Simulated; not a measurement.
# B2W (P6/mmm): notebook, part 2 of 2

**3. Single point, PBEsol0**

File input:

```
crystal:
  lattice:
    - [3.02, 0.0, 0.0]
    - [-1.51, 2.6153967194, 0.0]
    - [0.0, 0.0, 3.05]
  atoms:
    - { symbol: W, position: [0.0, 0.0, 0.0] }
    - { symbol: B, position: [0.6666666667, 0.3333333333, 0.5] }
    - { symbol: B, position: [0.3333333333, 0.6666666667, 0.5] }
hamiltonian:
  xc: { exchange: pbesol, correlation: pbesol, exx: { coeff: 0.25 } }
  pseudopotentials: { kind: paw }
kpoints:
  mp_grid: { grid: [5, 5, 5] }
scf:
  occupations: { method: fermi_dirac, width: 0.05 }
output:
  forces: true
  stress: true
  eigenvalues: true
```

Potentials or basis: built-in PAW.

What it wrote:

```text
Warning: output.stress: scf.convergence.dr2_threshold = 1e-7 eV (the SCF's general default) is looser than the 3e-10 eV advised for a printed stress (1e-10 eV for each atom of the cell: 3). What an SCF threshold leaves in a stress goes as its square root, and in the free energy as the threshold itself, and one threshold admits the most on a small cell: of the crystals measured, under no hybrid functional and no lock of the moments, on runs that ended without the residual-converged pass, on stresses that held no estimate of that error, the worst erred by over 100 MPa in a component at 1e-7 eV an atom and by under 5 at 1e-10. Set scf.convergence.dr2_threshold to 3e-10 eV or tighter. The threshold is an SCF's pass mark: one that does not reach it within its budget of iterations ends unconverged, or closes short of it on a stop that the run arms, and scf.convergence.dr2_threshold's page says what that costs each kind of run
Warning: output.stress: scf.exx.energy_threshold = 1e-6 eV is looser than the 3e-8 eV advised for a stress under a hybrid functional (1e-8 eV for each atom of the cell: 3). Every SCF of the exchange loop can meet its threshold on dr2 while the loop round them stops early: no threshold on dr2 bounds what that leaves in the stress. Set scf.exx.energy_threshold to 3e-8 eV or tighter. The threshold is the loop's pass mark: a loop that does not reach it within its budget of cycles ends unconverged, and scf.exx.energy_threshold's page has the law
GPUs: using 1 of 1 available (devices: 1).
Engine: dft, x86_64-unknown-linux-gnu
Pseudopotentials: kind: paw
Pseudopotential: W, paw, valence charge 14, recommended cutoff 420 eV (normal), W.paw
Pseudopotential: B, paw, valence charge 3, recommended cutoff 420 eV (normal), B.paw
Functional definition: unnamed
  parameter a_1 = 0.25
  exchange = (1 - a_1)*pbe_x(mu = 0.12345679012345678) + a_1*exact_x
  correlation = pbe_c(beta = 0.046)
device memory: the entry about to start is reckoned to put 0.4 GiB on a device that reports 47.0 GiB free (of which the cap on the GPU budget leaves the run 18.0 GiB)
GPU FFT provider: cuFFT
GPU libraries: cuBLAS 13.8.2, cuFFT 12.4.0, cuSOLVER 12.3.4
Crystal: 3 atoms, lattice volume = 24.090 Å³
Basis set: ecut = 420 eV, 467 PW (Γ), exchange–correlation on 48×48×48 points (8 copies of the dense FFT grid, shifted against one another)
Bands: 14, of which v1, the nominal top of the filled ones, is band 10 counted from 1 (9 counted from 0)
Symmetry: 24 space group operations
Space group: P6/mmm (ITA 191), of the structure as read, at distance tolerance 2.9e-5 Å
k-points: 15 of 125
Non-local potential: W, projectors of the file, l = 0: 3, l = 1: 2, l = 2: 2, l = 3: 1
Non-local potential: B, projectors of the file, l = 0: 2, l = 1: 2, l = 2: 1
PAW form: soft (Blöchl's): semilocal exchange-correlation on the pseudo side does not see the compensation charge
PAW frozen core: W, regenerated for the run's functional, and the local potential with it (the file was generated under x = pbe(κ = 0.804, μ = 0.2195149727645171), c = pbe(β = 0.06672455060314922))
PAW frozen core: B, regenerated for the run's functional, and the local potential with it (the file was generated under x = pbe(κ = 0.804, μ = 0.2195149727645171), c = pbe(β = 0.06672455060314922))
PAW one-centre angular grid: W, 590 points (default); XC on 64 Gauss nodes
PAW one-centre angular grid: B, 110 points (default); XC on 64 Gauss nodes
Initial density: superposition of atomic densities (neutral atoms: chi_scale 0, normalization atom), corrected by the library's trained network
Initial wavefunctions: pseudopotential atomic-orbital guess
GPU buffer pool allocated for 13824 grid points (all kernels)
GPU transforms: local potential and band sums: pruned to the plane-wave sphere, on 24×24×24
Functional: x = pbesol(κ = 0.804, μ = 0.12345679012345678), c = pbesol(β = 0.046), warm-up for x = 0.75 pbesol(κ = 0.804, μ = 0.12345679012345678) + 0.25 exact, c = pbesol(β = 0.046)
SCF iter   1: F=—  HF=-10562.011194 eV  |F-HF|=—  |Δ(HF+E_count)|=         —  Δρ=1.15e-2  dr2=3.52e-2  ethr=1.77e-3  ⟨swp⟩=5.2  Hψ=856  notcnv=0
preconditioner: auto → none  [metal: Δε(μ)=0.049 eV  Ē_g=10.476 eV  σ=0.050 eV  W_gap=0.24  n_scr=8 (ndim 8)  ℏωp=26.2 eV  f_vac=0.000  D(μ)=1.46/eV (n_scr^D=20)  sad-step TF]
SCF iter   2: F=—  HF=-10562.004579 eV  |F-HF|=—  |Δ(HF+E_count)|=   6.61e-3  Δρ=6.99e-3  dr2=1.52e-2  ethr=1.76e-4  ⟨swp⟩=2.2  Hψ=416  notcnv=0  defer=1
iter 3 solved again at ethr=4.50e-7 eV; its pass at ethr=7.60e-5 eV (dr2=9.00e-5 eV) is discarded
SCF iter   3: F=—  HF=-10562.000466 eV  |F-HF|=—  |Δ(HF+E_count)|=   4.11e-3  Δρ=8.37e-4  dr2=9.54e-5  ethr=4.50e-7  ⟨swp⟩=3.0  Hψ=1004  notcnv=0
SCF iter   4: F=—  HF=-10562.000448 eV  |F-HF|=—  |Δ(HF+E_count)|=   1.80e-5  Δρ=1.03e-4  dr2=9.55e-7  ethr=4.50e-7  ⟨swp⟩=3.0  Hψ=398  notcnv=0
SCF iter   5: F=—  HF=-10562.000449 eV  |F-HF|=—  |Δ(HF+E_count)|=   2.53e-7  Δρ=2.04e-5  dr2=1.37e-7  ethr=4.78e-9  ⟨swp⟩=3.2  Hψ=507  notcnv=0
SCF iter   6: F=—  HF=-10562.000449 eV  |F-HF|=—  |Δ(HF+E_count)|=   3.99e-8  Δρ=6.35e-6  dr2=8.58e-9  ethr=6.86e-10  ⟨swp⟩=3.0  Hψ=406  notcnv=0
SCF iter   7: F=-10562.000449 eV  HF=-10562.000449 eV  |F-HF|=4.86e-10  |Δ(HF+E_count)|=   1.58e-9  Δρ=1.33e-6  dr2=5.50e-10  ethr=4.29e-11  ⟨swp⟩=3.1  Hψ=458  notcnv=0
SCF 1 converged in 7 iterations: F = -10562.000449 eV  dr2 = 5.50e-10
[... 67 lines left out ...]
SCF 5 converged in 8 iterations: F = -10598.213813 eV  dr2 = 3.37e-9
  Residual-converged pass: ⟨swp⟩=1.9  Hψ=259  notcnv=0  max |occ|·‖R‖ = 2.3e-6 eV (tolerance 2.4e-6 eV)  dr2=3.37e-9  dr2_onsite=2.42e-11  max |Δocc| = 3.7e-15
hybrid outer 4: dexx = +4.765e-5 eV, tail = 6.94e-6 eV, Δε = 1.36e-1 eV (about 3.48e-2 eV left of the loop's levels)
GPU FFT provider: cuFFT
GPU libraries: cuBLAS 13.8.2, cuFFT 12.4.0, cuSOLVER 12.3.4
GPU buffer pool allocated for 13824 grid points (all kernels)
GPU transforms: local potential and band sums: pruned to the plane-wave sphere, on 24×24×24
Exchange kernel: α = 0.2500, full range, Wigner–Seitz truncation, v(0) = 7177.7835 eV·Å³, q-mesh 5×5×5, nearest image of the exchange supercell L = 15.10 Å, pair-density grid 15×15×15, without the augmentation charges, whose exchange is taken in its separable form by FFT convolution over the k-point mesh (sized by the pseudopotential files, 18×18×24 at the most), smooth part of the exact exchange by density-matrix convolution in up to 1.02 GiB of GPU memory as planned if the GPU has room (build and FFT work areas not counted)
Frozen-core exchange: fock
SCF iter   1: F=—  HF=-10598.213813 eV  |F-HF|=—  |Δ(HF+E_count)|=         —  Δρ=2.49e-6  dr2=1.53e-9  ethr=6.67e-10  ⟨swp⟩=3.9  Hψ=472  notcnv=0
preconditioner: auto → none  [insulator: Δε(μ)=0.655 eV  Ē_g=12.569 eV  σ=0.050 eV  W_gap=0.86  n_scr=8 (ndim 8)  ℏωp=26.2 eV  f_vac=0.000  D(μ)=0.28/eV (n_scr^D=0)]
SCF iter   2: F=-10598.213813 eV  HF=-10598.213813 eV  |F-HF|=1.00e-10  |Δ(HF+E_count)|=   1.72e-9  Δρ=1.13e-6  dr2=2.48e-10  ethr=4.60e-12  ⟨swp⟩=3.2  Hψ=498  notcnv=0
SCF 6 converged in 2 iterations: F = -10598.213813 eV  dr2 = 2.48e-10
  Residual-converged pass: ⟨swp⟩=2.0  Hψ=286  notcnv=0  max |occ|·‖R‖ = 2.4e-6 eV (tolerance 2.4e-6 eV)  dr2=2.49e-10  dr2_onsite=8.32e-12  max |Δocc| = 3.4e-14
hybrid outer 5: dexx = +2.931e-9 eV, tail = 8.50e-10 eV, Δε = 3.80e-4 eV (about 1.74e-4 eV left of the loop's levels), ΔF = 2.22e-16 eV/Å (tail 1.02e-16)
hybrid SCF converged: 5 outer / 26 inner (+7 warm-up), last move |dexx| = 2.93e-9 eV, tail = 8.50e-10 eV
Stability not checked: this state was not tested for a lower state beside it, because the functional holds exact exchange (a hybrid, or Hartree-Fock), whose exchange loop this test does not read (fock_operator; see scf.lower_state_search)
Free energy (F): -10598.213813 eV
Frozen-core exchange: fock
Harris-Foulkes:  -10598.213813 eV  (|F-HF|=1.00e-10)
Internal energy: -10598.211127 eV  (E = F + TS)
E sigma→0 (E₀):  -10598.212470 eV
Entropy (-TS):   -0.002686 eV (-0.895 meV/atom)
Fermi energy:    23.096178 eV
--- Per-component energies (eV) ---
  E_band       = -60.935704
  E_kinetic    = 564.548252
  E_local      = -625.010154  (includes V_loc(G=0)·N_el)
  E_nonlocal   = 26.376931
  E_hartree    = 235.922532
  E_xc         = -259.444793
  E_vxc        = -249.823547  (∫ρ·V_xc dr)
  E_exx        = -60.475639  (= α·E_x^exact, valence–valence)
  E_paw        = -8638.643777  (= ΣΔE_a)
  E_vpaw       = -127.921036  (= ΣTr[D̂ρ^β])
  E_aug_tail   = -0.000068  (compensation charges beyond the density's cutoff)
  E_ewald      = -1838.708337
  E_core_change = -2.776073  (= ΣΔE_core)
  E_smearing   = -0.002686  (= −TS)
  E_closure    = -0.000000  (closes the sum)
  Σ components = -10598.213813   (vs F -10598.213813, Δ=0.00e0)
--- Forces (eV/Å), atoms counted from 1 ---
  atom   1  W     -0.00000000     0.00000000     0.00000000
  atom   2  B     -0.00000000     0.00000000     0.00000000
  atom   3  B      0.00000000    -0.00000000    -0.00000000
  max |Σ_I F_I| component: 1.68e-29 eV/Å
--- Stress (GPa, compression-positive) ---
       15.894765       0.000000      -0.000000
       -0.000000      15.894765      -0.000000
       -0.000000      -0.000000      42.804012
  P = ⅓ Tr σ = 24.8645 GPa (248.645 kbar)
--- Band table (eV; the first three rows and the last of 15) ---
  k-point 0: bands = ["-56.8311", "-19.7363", "-19.5568", "-19.5568", "3.6618", "15.2673", "15.2673", "15.3591", "18.1657", "23.4702", "23.4702", "27.1629", "27.1629", "27.1724"]
  k-point 1: bands = ["-56.8245", "-19.9164", "-19.5421", "-19.5421", "4.5491", "13.5541", "15.9084", "15.9084", "19.7178", "20.5477", "20.5477", "25.0401", "25.0401", "27.2441"]
  k-point 2: bands = ["-56.8135", "-20.1980", "-19.5170", "-19.5170", "6.7505", "10.4278", "17.8126", "17.8126", "18.6005", "18.6005", "20.9273", "20.9273", "23.3709", "26.9925"]
  k-point 14: bands = ["-56.7642", "-20.1368", "-20.0407", "-19.8340", "8.3046", "10.2384", "13.5008", "14.7703", "15.8903", "25.1065", "26.6402", "27.1760", "28.5930", "29.9782"]
```

Run time: 14 s. Hardware: 1 × NVIDIA H100 80GB HBM3 with 2 threads of AMD EPYC 7R13 (Zen 3), shared host; peak memory 1.6 GiB.

What came out:

```
Free energy            : -10598.2138 eV
Pressure               : 24.9 GPa
Band gap on the k mesh : none (metal or under the smearing width)
```

Stress tensor (GPa, compression positive):
```
15.89  0.00  0.00
 0.00 15.89  0.00
 0.00  0.00 42.80
```

Levels at points of the mesh, in eV from the Fermi level:
| k point | band 6 | band 7 | band 8 | band 9 | band 10 | band 11 | band 12 | band 13 | band 14 |
| --- | --- | --- | --- | --- | --- | --- | --- | --- | --- |
| (0.00, 0.00, 0.00) | -7.83 | -7.83 | -7.74 | -4.93 | 0.37 | 0.37 | 4.07 | 4.07 | 4.08 |

Caveat: the k mesh is coarse (spacing up to 0.48 Å⁻¹), so the values aren't converged, least of all with exact exchange; so large a pressure means that the cell lies far from this level's equilibrium, or that cutoff or potentials fall short; the PAW data sets come from PBE, with cores solved anew for the run's functional, which leaves a small shift of forces and pressure; the thresholds are loose for stress. Spin-orbit coupling is left out, which matters for the levels of W.

**4. Single point, B3LYP**

input, as its differences from that of step 3:

```diff
@@ -10,3 +10,3 @@
 hamiltonian:
-  xc: { exchange: pbesol, correlation: pbesol, exx: { coeff: 0.25 } }
+  xc: b3lyp
   pseudopotentials: { kind: paw }
```

It took 14 s on 1 × NVIDIA H100 80GB HBM3 with 2 threads of AMD EPYC 7R13 (Zen 3), shared host; peak memory 1.6 GiB.

The run converged. Its results:

```yaml
Free_energy: -10709.8540 eV
Pressure: 40.4 GPa
Band_gap_on_the_k_mesh: none (metal or under the smearing width)
```

Stress tensor (GPa, compression positive):
```
29.45  0.00  0.00
 0.00 29.45  0.00
 0.00  0.00 62.23
```

Levels at points of the mesh, in eV from the Fermi level:
```
           k point  band 8  band 9  band 10  band 11  band 12  band 13
(0.00, 0.00, 0.00)   -7.22   -4.64     0.39     0.39     3.81     3.81
```

Caveat: the k mesh is coarse (spacing up to 0.48 Å⁻¹), so the values aren't converged, least of all with exact exchange; the pressure on the cell as given is tens of GPa; the PAW data sets come from PBE, with cores solved anew for the run's functional, which leaves a small shift of forces and pressure; the thresholds are loose for stress.

**5. Summary**

| level | gap on the mesh (eV) | pressure (GPa) |
| --- | --- | --- |
| PBE0 | none | 29.7 |
| PBEsol0 | none | 24.9 |
| B3LYP | none | 40.4 |

Alike in all rows: task single point; potentials or basis built-in PAW; no spin polarisation; cell as given; k mesh 5 × 5 × 5; cutoff (eV) 420; smearing fermi-dirac 0.05 eV; the mesh is coarse, so values aren't converged.

Caveats: all runs use coarse meshes; the PAW data sets come from PBE, with cores solved anew for the run's functional, which leaves a small shift of forces and pressure; the thresholds are loose for stress; the pressure on the cell as given is tens of GPa (some runs); so large a pressure means that the cell lies far from this level's equilibrium, or that cutoff or potentials fall short (some runs).

Absolute energies hang on the potentials; compare differences alone.
